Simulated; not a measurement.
**TaMoB2: how the energy converges with the cutoff**

TaMoB2, Amm2, a = 3.122 Å, b = 3.223 Å, c = 8.569 Å. The structure is a Materials Project entry; whether it is the stable form wasn't checked. The program: PBEsol, PAW, cutoff varied, Γ-centred 14×14×14 mesh on 4 atoms, Gaussian smearing 0.10 eV; no spin polarisation. Single points at one geometry, the cutoff alone changed; ΔE is the energy at zero smearing over the run at 500 eV. The runs up to 350 eV lie under the cutoff recommended for these PAW datasets.

| cutoff (eV) | ΔE (meV/atom) |
| --- | --- |
| 250 | ? |
| 300 | 42.23 |
| 350 | 8.35 |
| 420 | 0.86 |

Task: Assume ΔE falls exponentially with the cutoff, fit y = ln ΔE against x, the cutoff in eV, to the other rows, and predict the missing value.

Result: y = 3.743, 2.122, -0.151. Means x = 356.7, y = 1.9047; Σ(Δx)² = 7267, ΣΔxΔy = -235.8; the slope is their ratio. y = 13.48 − 0.03245 x, a factor of ten per 71 eV. At 250 eV this gives ΔE = 214.33 meV/atom. The run gave 259.95, a ratio of 0.82. The decay is steady over these rows. The reference at 500 eV isn't the complete basis: by the fit it lies 0.06 meV/atom above it, and every ΔE is lowered by that much, or by more if the decay slows beyond the rows, as it often does.

Time and hardware: 5 of the runs behind this (PBEsol single point; inputs of 4 atoms) took 3.3 to 6.1 s of wall time each (median 3.8 s), on 2 threads (processor not recorded). The program was a development build.
